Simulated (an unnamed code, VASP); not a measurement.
# Si18O35 (V_O) in two plane-wave programs, part 2 of 2

One calculation is typed for both programs; each brings its own data sets. How far apart do they land? Of the first pair: The structure shown is the start of the unnamed-code relaxation below; VASP solves that cell, so the two are compared at the walk's first step.

VASP 6.6.1 and the unnamed code.

So far: The starting structure; the unnamed code: relaxation, r2SCAN.

### Step 3. VASP: single point, r2SCAN, start cell, pair 1

Level of this step: r2SCAN; plane waves and PAW (Si, O) (VASP).

The same cell, functional and mesh now go to VASP, with its own data sets.

Lines of VASP's logs that name or quote its potential files are left out.

INCAR reads:

```
SYSTEM = Si18O35
PREC = Accurate
ENCUT = 580
EDIFF = 1E-06
NELM = 120
ISMEAR = 0
SIGMA = 0.01
LREAL = Auto
ALGO = Normal
METAGGA = R2SCAN
LASPH = .TRUE.
NELECT = 280
NBANDS = 184
LORBIT = 11
LWAVE = .FALSE.
LCHARG = .FALSE.
ISIF = 2
ISYM = 0
GGA_COMPAT = .FALSE.
EFERMI = MIDGAP
LMIXTAU = .TRUE.
NCORE = 2
```

POSCAR reads:

```
Si18O35
1.0
    7.3816531007      4.2617994048      0.0000000000
   -7.3816531007      4.2617994048      0.0000000000
    0.0000000000      0.0000000000     10.8330695259
Si O
18 35
Direct
    0.0203020462      0.5124480399      0.9957611275
    0.3526963919      0.1799980840      0.0034991006
    0.6934744505      0.8452767616      0.9983934378
    0.1630937256      0.3162183691      0.3333579639
    0.4909947074      0.9848046915      0.3357989157
    0.8275745588      0.6439545781      0.3333636871
    0.1548935552      0.8387911769      0.1697632417
    0.4962513040      0.5144903079      0.1674825400
    0.8259516121      0.1833866019      0.1651209748
    0.0157757330      0.5111714052      0.5018532362
    0.3572472377      0.1785090903      0.4959433693
    0.6821027231      0.8409194521      0.4970853355
    0.1544174761      0.3126113094      0.8377031070
    0.4906940921      0.9856194090      0.8336038995
    0.8249671231      0.6460080225      0.8376826142
    0.1555921999      0.8423665485      0.6711946215
    0.4947499876      0.5090748276      0.6661651144
    0.8269625085      0.1745625739      0.6653208477
    0.2232033458      0.1795983436      0.3939350698
    0.5608725566      0.8577690607      0.3902273488
    0.9006580541      0.5222995805      0.3933993952
    0.1442460187      0.7036444277      0.0622313923
    0.4875558978      0.3788372966      0.0595682506
    0.8076772910      0.0377585584      0.0601000481
    0.2873546980      0.4413626125      0.2245845459
    0.6279249264      0.1080435465      0.2214829319
    0.9605437057      0.7790067273      0.2268355238
    0.2269819372      0.0401228446      0.1122022708
    0.5560563927      0.7022269029      0.1061160918
    0.8906245470      0.3782624855      0.1078968428
    0.2918405551      0.8477508565      0.2770530543
    0.6306636747      0.5249552393      0.2753813213
    0.9541137475      0.1826124425      0.2708856426
    0.1498518294      0.4453249396      0.4430014031
    0.4815204824      0.1020787826      0.4378193077
    0.8208100966      0.7760961286      0.4420477491
    0.2322684167      0.1864469733      0.8893894733
    0.5654147488      0.8576712353      0.8898265609
    0.8904183677      0.5131509776      0.8943958106
    0.1507559787      0.7047455721      0.5592113099
    0.8113882346      0.0406225372      0.5547733249
    0.2984645879      0.4428814259      0.7253209242
    0.6220393670      0.1025339192      0.7217627452
    0.9517966715      0.7706436179      0.7258589988
    0.2214818484      0.0394199197      0.6098488507
    0.5552179487      0.7035419061      0.6055479460
    0.8877027508      0.3716167267      0.6061635610
    0.2931354638      0.8589091384      0.7744145812
    0.6291792594      0.5243072220      0.7770906464
    0.9558116247      0.1791068782      0.7747667436
    0.1495820807      0.4347363641      0.9404161928
    0.4753352271      0.1001076240      0.9398789490
    0.8145180056      0.7785947515      0.9412303665
```

KPOINTS reads:

```
Points of the shifted mesh
1
Reciprocal
 0.2500000000  0.2500000000  0.2500000000 1
```

The projector-augmented-wave data sets are Si and O (PBE family, release 64).

Command:

```bash
> mpirun -np 8 vasp_std
```

Numbers of over 12 decimals in the logs are rounded to 6 here.

What it wrote:

```text
[banner, memory and clock lines left out]
running    8 mpi-ranks, on    1 nodes
[...]
|                                                                             |
|               ----> ADVICE to this user running VASP <----                  |
|                                                                             |
|     You enforced a specific xc type in the INCAR file but a different       |
|     [... a line on the potential file left out ...]
|     I HOPE YOU KNOW WHAT YOU ARE DOING!                                     |
|                                                                             |

 LDA part: xc-table for (None), standard interpolation
 POSCAR, INCAR and KPOINTS ok, starting setup
[...]
entering main loop
       N       E                     dE             d eps       ncg     rms          rms(c)
DAV:   1     0.173797360822E+04    0.17380E+04   -0.15798E+05   368   0.157E+03
DAV:   2    -0.505311103837E+03   -0.22433E+04   -0.21863E+04   440   0.350E+02
DAV:   3    -0.662893340362E+03   -0.15758E+03   -0.15676E+03   432   0.971E+01
DAV:   4    -0.665259100823E+03   -0.23658E+01   -0.23580E+01   448   0.126E+01
DAV:   5    -0.665305041487E+03   -0.45941E-01   -0.45890E-01   448   0.166E+00BRMIX: very serious problems
 the old and the new charge density differ
 old charge density:   282.00000 new  280.00000
    0.625E+01
DAV:   6    -0.564963184708E+03    0.10034E+03   -0.14890E+02   424   0.257E+01    0.350E+01
DAV:   7    -0.530545422590E+03    0.34418E+02   -0.27690E+01   456   0.123E+01    0.144E+01
DAV:   8    -0.558518439675E+03   -0.27973E+02   -0.28113E+01   472   0.132E+01    0.967E+00
DAV:   9    -0.536048989492E+03    0.22469E+02   -0.25855E+00   384   0.551E+00    0.477E+00
[...]
DAV:  47    -0.524471826368E+03   -0.20360E-04   -0.71796E-05   440   0.131E-02    0.849E-02
DAV:  48    -0.524471821177E+03    0.51906E-05   -0.29741E-06   288   0.424E-03    0.788E-02
DAV:  49    -0.524471820763E+03    0.41489E-06   -0.20603E-06   272   0.313E-03
   1 F= -.52447182E+03 E0= -.52447125E+03  d E =-.113609E-02
```

OUTCAR, selected parts (step 3):

```text
  Total      -13.0432538    -22.5908944    -15.4663506     -2.3270130      6.6254776      4.5137738
  in kB      -30.6597328    -53.1026074    -36.3555124     -5.4699233     15.5739800     10.6101669
  external PRESSURE =     -40.0392842 kB  Pullay stress =       0.0000000 kB

 POSITION                                       TOTAL-FORCE (eV/Angst)
 -----------------------------------------------------------------------------------
     -3.63285      2.27047     10.78715         1.777965     -0.040559      2.663482
      1.27480      2.27024      0.03791         1.387938     -0.346105     -0.030216
     -1.12055      6.55785     10.81567        -3.047171     -2.346823      1.400455
     -1.13031      2.04273      3.61129        -3.121355     -1.716417     -0.011494
     -3.64513      6.28956      3.63773         2.806291     -1.230220     -5.461758
      1.35542      6.27136      3.61135        -1.405577      1.579358      0.095757
     -5.04829      4.23488      1.83906        -0.110161      0.903321     -0.276775
     -0.13463      4.30758      1.81435        -0.576032     -1.762638      0.296760
      4.74319      4.30160      1.78877         0.180589     -1.190408     -0.854315
     -3.65684      2.24574      5.43661         2.265687      0.517913      0.277717
      1.31938      2.28329      5.37259         1.457849     -3.350299      1.689016
     -1.17233      6.49081      5.38496         1.110460      1.568171     -1.022076
     -1.16773      1.99038      9.07490         2.209422     -1.276552     -2.725314
     -3.65337      6.29175      9.03049         1.864707     -0.506667     -0.735693
[...]
-----------------------------------------------------------------------------------
    total drift:                               -0.028436     -0.028951     -0.009368

  FREE ENERGIE OF THE ION-ELECTRON SYSTEM (eV)
  ---------------------------------------------------
  free  energy   TOTEN  =      -524.4718207625 eV

  energy  without entropy=     -524.4706846757  energy(sigma->0) =     -524.47125272

[... 3 further parts left out ...]
[key lines of the parts left out:]
E-fermi :   0.6958
```

The run ends at a pressure of -4.00 GPa, with forces up to 6.3 eV/Å.

### Step 4. Comparison

Known differences besides the potentials themselves: VASP keeps PBE cores, the unnamed code makes them for the functional; fixed occupations in the unnamed code, narrow Gaussian smearing in VASP; the cutoff is 500 eV in the unnamed code and 580 eV in VASP (PREC = Accurate, projectors in real space). Total energies have different zeros and are not compared.

Forces on 9 of the 53 atoms, those with the largest forces and the largest differences (eV/Å; atoms numbered as in POSCAR):

```
atom         unnamed x, y, z            VASP x, y, z
 Si3   -3.092, -2.359, 1.409   -3.047, -2.347, 1.400
 Si4  -3.175, -1.655, -0.059  -3.121, -1.716, -0.011
 Si5   2.819, -1.239, -5.508   2.806, -1.230, -5.462
Si11    1.497, -3.483, 1.585    1.458, -3.350, 1.689
Si13   2.202, -1.304, -2.660   2.209, -1.277, -2.725
Si17    -1.630, 0.782, 2.536    -1.550, 0.698, 2.436
 O35    -4.195, 1.875, 4.009    -4.159, 1.849, 3.957
 O42   0.382, -0.937, -0.098   0.340, -1.013, -0.026
 O53    3.346, 0.082, -1.427    3.341, 0.065, -1.429
```

The forces differ by 30 meV/Å r.m.s., which is 2.2 % of the r.m.s. force of 1.385 eV/Å (both taken over all components). VASP's last cycles still show a density residual of 8e-03, so its state may not be settled. The cell carries a charge of +2 e against a uniform background, so its pressure also hangs on how the neutralising background is counted, and in a defect's cell a gap may be the spacing between its levels.

### Step 5. The unnamed code: relaxation, r2SCAN

This run makes the geometry at which the two programs are then compared.

The structure compared here is the end of the unnamed-code relaxation.

This is the run of step 2 again, met here at its other cell.

### Step 6. VASP: single point, r2SCAN, relaxed atoms in a fixed cell, pair 2

The same cell, functional and mesh now go to VASP, with its own data sets.

INCAR is that of step 3.

POSCAR reads:

```
Si18O35
1.0
    7.3816531000      4.2617994000      0.0000000000
   -7.3816531000      4.2617994000      0.0000000000
    0.0000000000      0.0000000000     10.8330695300
Si O
18 35
Direct
    0.0119402401      0.4961733293      0.0085505168
    0.3605367120      0.1639956474      0.9999264231
    0.6972983247      0.8345053031      0.9964198223
    0.1421117257      0.3134571401      0.3179627723
    0.4803866281      0.9647528527      0.3305217083
    0.8116439916      0.6461637570      0.3352209714
    0.1438445840      0.8345910111      0.1678820980
    0.4853912041      0.4977951639      0.1611725142
    0.8046976279      0.1667884499      0.1593734260
    0.0187863900      0.5152980956      0.4920757645
    0.3027913377      0.1111149785      0.4731699249
    0.6896464711      0.8539496986      0.5034046851
    0.1679480809      0.3161103767      0.8433491897
    0.5042969986      0.9811327083      0.8257837912
    0.8452911101      0.6552863651      0.8419245729
    0.1628792587      0.8401152189      0.6626647670
    0.5149883942      0.6410558211      0.7514625043
    0.8481555698      0.1920482217      0.6637332617
    0.2167578875      0.1899894467      0.3860590711
    0.5507912472      0.8446869136      0.3977508545
    0.8781830503      0.5149959629      0.3928753969
    0.1418397080      0.6930858561      0.0679467633
    0.4918859017      0.3572958717      0.0640164279
    0.7870798281      0.0383904370      0.0423013132
    0.2828101688      0.4288986459      0.2110979723
    0.6071397304      0.0840739331      0.2200306018
    0.9470509706      0.7724820683      0.2267243192
    0.2209443030      0.0294452590      0.1026784232
    0.5540826257      0.6900522662      0.0903353049
    0.8680653702      0.3675648264      0.1111852677
    0.2732685868      0.8497959216      0.2842295889
    0.6115865592      0.5237538439      0.2788409809
    0.9470684379      0.1728166469      0.2610250119
    0.1384003441      0.4422140691      0.4244283191
    0.4773443236      0.1055797280      0.4358602034
    0.8076152848      0.7711130220      0.4473806211
    0.2544592209      0.1938392328      0.8860902661
    0.5675729922      0.8185816058      0.8632104389
    0.9022497869      0.5148606062      0.8922260102
    0.1503667813      0.7196794017      0.5446038507
    0.8231061059      0.0584257357      0.5497913523
    0.3079068883      0.4889996883      0.7586029796
    0.6564131198      0.1204336470      0.7348305220
    0.9745129804      0.7741977542      0.7303733779
    0.2241185283      0.0432832124      0.6055406633
    0.5679901232      0.7400491041      0.6217131312
    0.9125392781      0.3908694218      0.6097326506
    0.3161735095      0.8549534732      0.7565438070
    0.6375974750      0.5564184247      0.7924603549
    0.9908501080      0.1924075582      0.7615565408
    0.1265295461      0.4038087412      0.9620879225
    0.4782641600      0.0747328698      0.9455603657
    0.8495523787      0.7908894053      0.9494689784
```

KPOINTS is that of step 3.

Command:

```bash
> mpirun -np 8 vasp_std
```

What it wrote:

```text
[banner, memory and clock lines left out]
running    8 mpi-ranks, on    1 nodes
[...]
[... a notice as in an earlier step ...]

 LDA part: xc-table for (None), standard interpolation
 POSCAR, INCAR and KPOINTS ok, starting setup
[...]
entering main loop
       N       E                     dE             d eps       ncg     rms          rms(c)
DAV:   1     0.174965159189E+04    0.17497E+04   -0.15809E+05   368   0.157E+03
DAV:   2    -0.505707905507E+03   -0.22554E+04   -0.21990E+04   440   0.351E+02
DAV:   3    -0.665209392902E+03   -0.15950E+03   -0.15868E+03   440   0.972E+01
DAV:   4    -0.667636320019E+03   -0.24269E+01   -0.24190E+01   448   0.128E+01
DAV:   5    -0.667684290571E+03   -0.47971E-01   -0.47919E-01   440   0.169E+00BRMIX: very serious problems
 the old and the new charge density differ
 old charge density:   282.00000 new  280.00000
    0.624E+01
DAV:   6    -0.571118990286E+03    0.96565E+02   -0.14427E+02   424   0.254E+01    0.350E+01
DAV:   7    -0.534863440644E+03    0.36256E+02   -0.11608E+01   440   0.111E+01    0.122E+01
DAV:   8    -0.570626291401E+03   -0.35763E+02   -0.11354E+01   392   0.923E+00    0.639E+00
DAV:   9    -0.525396499790E+03    0.45230E+02   -0.92851E+00   384   0.755E+00    0.285E+00
[...]
DAV:  24    -0.530851175401E+03   -0.23503E-05   -0.14520E-06   248   0.480E-03    0.258E-03
DAV:  25    -0.530851177956E+03   -0.25550E-05   -0.65841E-07   248   0.263E-03    0.110E-03
DAV:  26    -0.530851178711E+03   -0.75465E-06   -0.14462E-07   240   0.142E-03
   1 F= -.53085118E+03 E0= -.53085118E+03  d E =0.000000E+00
```

Hardware: 8 MPI ranks of AMD EPYC 9R45 (Zen 5), shared host.

Parts of OUTCAR (step 6):

```text
  Total      -18.7622093    -14.7745729    -16.2315689      2.1395598     -3.3623586      1.5378765
  in kB      -44.1028237    -34.7294060    -38.1542499      5.0292920     -7.9036273      3.6149631
  external PRESSURE =     -38.9954932 kB  Pullay stress =       0.0000000 kB

 POSITION                                       TOTAL-FORCE (eV/Angst)
 -----------------------------------------------------------------------------------
     -3.57444      2.16548      0.09263         0.012925      0.016435      0.005110
      1.45080      2.23545     10.83227         0.029838      0.009027     -0.005859
     -1.01281      6.52824     10.79429        -0.033567      0.025281      0.008346
     -1.26481      1.94154      3.44451         0.047538     -0.009950      0.024731
     -3.57542      6.15889      3.58056         0.017050     -0.011882     -0.006702
      1.22152      6.21288      3.63147         0.003399     -0.023865      0.004240
     -5.09885      4.16990      1.81868        -0.016441      0.006548      0.001667
     -0.09156      4.19014      1.74599        -0.023101     -0.005947      0.002489
      4.70882      4.14028      1.72650        -0.016310     -0.020513     -0.011256
     -3.66508      2.27616      5.33069         0.017263      0.021353     -0.014148
      1.41489      1.76399      5.12588        -0.061950      0.014776     -0.008710
     -1.21283      6.57850      5.45342         0.012840     -0.024401     -0.000666
     -1.09368      2.06296      9.13606         0.019290     -0.027289     -0.018494
     -3.51984      6.33060      8.94577         0.011294     -0.006522      0.016011
[...]
-----------------------------------------------------------------------------------
    total drift:                                0.027392     -0.000138      0.019758

  FREE ENERGIE OF THE ION-ELECTRON SYSTEM (eV)
  ---------------------------------------------------
  free  energy   TOTEN  =      -530.8511787108 eV

  energy  without entropy=     -530.8511787108  energy(sigma->0) =     -530.85117871

[... 1 part as in an earlier step ...]

[... 2 further parts left out ...]
[key lines of the parts left out:]
E-fermi :   3.4878
```

The run ends at a pressure of -3.90 GPa, with forces up to 0.064 eV/Å.

### Step 7. Comparison

The two programs side by side:

| quantity | unnamed code | VASP | difference |
| --- | --- | --- | --- |
| gap on the k mesh (eV) | 5.792 | 5.756 | +0.036 |

The largest component of a force difference here is 62 meV/Å. A gap on the mesh is an upper bound, since the band edges may lie between its points. The cell carries a charge of +2 e against a uniform background, so its pressure also hangs on how the neutralising background is counted, and in a defect's cell a gap may be the spacing between its levels.

### Step 8. Summary of results

- r.m.s. force difference (single point, r2SCAN, start cell, pair 1): 2.2 % of the r.m.s. force
- r.m.s. force difference (single point, r2SCAN, relaxed atoms in a fixed cell, pair 2): 15 meV/Å

What this shows: The r.m.s. force difference is 15 meV/Å (single point, r2SCAN, relaxed atoms in a fixed cell, pair 2), beyond the 12 meV/Å picked in this series as the mark of a large difference. What causes the difference of the single point, r2SCAN, relaxed atoms in a fixed cell, pair 2 pair stays open here. How closely two codes agree says nothing of how well the functional describes the real material.

[Lines on the potential files, build, host, timing and source positions are cut from VASP's logs without a mark.]

[Logs are printed without paths, hosts, clocks, repeated set-up lines and the standing remarks that a program may print on its own settings, such as how far it seeks lower states.]

[Hosts, paths, dates, database ids (printed as entryN), source tags and the programs' standing remarks are cut or masked in the printed files.]

[VASP runs that did not converge can be left out without a line of their own.]
